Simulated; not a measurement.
Au$_{2}$S: how the free axis answers a strain

Au$_{2}$S, Pn-3m, a = 5.237 Å. The structure is a COD entry; whether it is the stable form wasn't checked. The program: PBEsol, PAW, 420 eV, Γ-centred 6×6×6 mesh on 6 atoms, Gaussian smearing 0.02 eV; no spin polarisation. Series: uniaxial strain along a, with b, c and atoms relaxed; x is the strain in per cent. y is the change of c in per cent of 5.237 Å.

| x (%) | y (%) |
| --- | --- |
| -3.0 | ? |
| -2.0 | 0.95 |
| -1.0 | 0.47 |
| 0.0 | 0.00 |
| 1.0 | -0.49 |
| 2.0 | -0.98 |
| 3.0 | -1.48 |

Problem. Fit y = c1 x + c2 x² to the other rows, say what c1 measures, and predict the missing y.

Solution. Least squares on the rows shown. y = −0.4818 x − 0.003929 x². So −c1 = 0.482 is Poisson's ratio for this pair of axes. At x = -3.0 the fit asked for gives 1.41 %. The run gave 1.42 %, so the fit is 0.01 % too low, a small miss on the scale of the series.

Spin–orbit coupling is left out, which can shift energies with elements as heavy as these.

Timing: 14 of the runs behind this (inputs of 6 atoms) needed 6.2 to 58 s of wall time each (median 38 s), on one thread of Arm Neoverse V2. The hosts were shared with other jobs. The program was a development build.
